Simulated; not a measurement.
**A failed SCF run of Pt**

The cell (1 atom) is Pt as a measured crystal structure (space group Fm-3m). Source: COD entry 9013417, which need not be the ambient phase.

Theory: DFT, LDA, PAW, plane waves, scalar-relativistic.

```yaml
crystal:
  lattice:
    - [0.0, 1.956, 1.956]
    - [1.956, 0.0, 1.956]
    - [1.956, 1.956, 0.0]
  atoms:
    - { symbol: Pt, position: [0.0, 0.0, 0.0] }
hamiltonian:
  xc: lda
  pseudopotentials: { kind: paw }
basis:
  ecutwfc: 420
kpoints:
  mp_grid: { grid: [13, 13, 13] }
scf:
  occupations: { method: fermi_dirac, width: 0.05 }
  lower_state_search: "off"
  algorithm: density_mixing
  max_iter: 80
  mixing: { algorithm: anderson, ndim: 2, beta: 0.02, preconditioner: none }
output:
  forces: true
  stress: true
```

The starting density is a sum of atomic densities corrected by a trained network, so it is already close to self-consistency.

Command:
```sh
dft run input.yaml --threads 2 --pin off --max-ram 5120MiB --backend cpu --events-out ev --progress --plain --runs-dir out
```

It took 1.3 s on 2 threads of Intel(R) Xeon(R) 6975P-C (Granite Rapids) (shared host), peak memory 0.31 GiB.

```json
{"iteration": "1", "Harris–Foulkes energy + 12245 (eV)": "0.0127", "density residual (eV)": "3.81e-03"}
{"iteration": "2", "Harris–Foulkes energy + 12245 (eV)": "0.0131", "density residual (eV)": "3.83e-03"}
{"iteration": "3", "Harris–Foulkes energy + 12245 (eV)": "0.0121", "density residual (eV)": "6.63e-03"}
{"iteration": "4", "Harris–Foulkes energy + 12245 (eV)": "0.0142", "density residual (eV)": "2.44e-04"}
{"iteration": "5", "Harris–Foulkes energy + 12245 (eV)": "0.0142", "density residual (eV)": "2.33e-04"}
{"iteration": "6", "Harris–Foulkes energy + 12245 (eV)": "0.0142", "density residual (eV)": "2.00e-04"}
{"iteration": "8", "Harris–Foulkes energy + 12245 (eV)": "0.0142", "density residual (eV)": "1.62e-04"}
{"iteration": "15", "Harris–Foulkes energy + 12245 (eV)": "0.0142", "density residual (eV)": "6.46e-05"}
{"iteration": "23", "Harris–Foulkes energy + 12245 (eV)": "0.0142", "density residual (eV)": "3.51e-05"}
{"iteration": "30", "Harris–Foulkes energy + 12245 (eV)": "0.0142", "density residual (eV)": "1.48e-05"}
{"iteration": "37", "Harris–Foulkes energy + 12245 (eV)": "0.0142", "density residual (eV)": "7.97e-06"}
{"iteration": "44", "Harris–Foulkes energy + 12245 (eV)": "0.0142", "density residual (eV)": "4.14e-06"}
{"iteration": "51", "Harris–Foulkes energy + 12245 (eV)": "0.0142", "density residual (eV)": "1.92e-06"}
{"iteration": "58", "Harris–Foulkes energy + 12245 (eV)": "0.0142", "density residual (eV)": "1.12e-06"}
{"iteration": "66", "Harris–Foulkes energy + 12245 (eV)": "0.0142", "density residual (eV)": "4.59e-07"}
{"iteration": "73", "Harris–Foulkes energy + 12245 (eV)": "0.0142", "density residual (eV)": "2.77e-07"}
{"iteration": "76", "Harris–Foulkes energy + 12245 (eV)": "0.0142", "density residual (eV)": "2.08e-07"}
{"iteration": "77", "Harris–Foulkes energy + 12245 (eV)": "0.0142", "density residual (eV)": "1.86e-07"}
{"iteration": "78", "Harris–Foulkes energy + 12245 (eV)": "0.0142", "density residual (eV)": "1.65e-07"}
{"iteration": "79", "Harris–Foulkes energy + 12245 (eV)": "0.0142", "density residual (eV)": "1.46e-07"}
{"iteration": "80", "Harris–Foulkes energy + 12245 (eV)": "0.0142", "density residual (eV)": "1.30e-07"}
```

The run ends with: did not converge after 80 iterations: dr2 = 1.30e-7 (threshold 1.00e-7), under the density mixer `anderson` [...]

Question: Diagnose the failure and say what to change.

Answer: The residual is still falling at the end, but too slowly: by 4.5 decades in 80 iterations (from 3.8e-03 to 1.3e-07 eV); the run has run out of iterations. The setting at fault is “Anderson, β 0.02, history 2, no preconditioner”: with the default settings (MSR1 mixing, preconditioner none) the same cell converges in 6 iterations, with no gap on the k-mesh. Changes that cure it: β raised to 0.5 (6 iterations); iteration limit raised to 200 (83 iterations). No help: Kerker preconditioner added (still too slow, last residual 4e-07 eV).
